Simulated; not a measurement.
## ZrS: single point with PBE

The system is ZrS.

```
Zr S
1.0
     0.00000    2.62500    2.62500
     2.62500    0.00000    2.62500
     2.62500    2.62500    0.00000
Zr S
1 1
Direct
  0.00000 0.00000 0.00000
  0.50000 0.50000 0.50000
```

| Property | Result |
| --- | --- |
| Program | unnamed code |
| Task | single point |
| Functional | PBE |
| Potentials or basis | all-electron LAPW, scalar-relativistic |
| Cutoff | 195 eV (chosen from the basis error) |
| Basis error allowed | 0.002 eV/atom |
| k mesh | 4 × 4 × 4 |
| Occupations | fermi-dirac, width 0.03 eV |
| Spin | no spin polarisation |

```json
{
  "Pressure": "-2.0 GPa",
  "Band gap on the k mesh": "none (metal or under the smearing width)"
}
```

Levels at points of the mesh, in eV from the Fermi level:
```
             k point  band 18  band 19  band 20  band 21  band 22  band 23  band 24  band 25
  (0.00, 0.00, 0.00)    -3.47    -3.47    -3.47    -1.20    -1.20    -1.20    -0.53    -0.53
 (0.00, 0.00, -0.50)    -7.91    -5.87    -5.87     1.62     1.62     1.91     2.02     5.71
(0.00, -0.50, -0.50)    -6.17    -4.40    -4.40    -3.28     0.65     2.51     2.51     2.93
```

It took 3.4 s on 1 thread of Intel(R) Xeon(R) Platinum 8259CL CPU @ 2.50GHz (Skylake/Cascade Lake) (shared host), peak memory 0.27 GiB.

Caveat: the k mesh is coarse (spacing up to 0.52 Å⁻¹), so the values aren't converged.
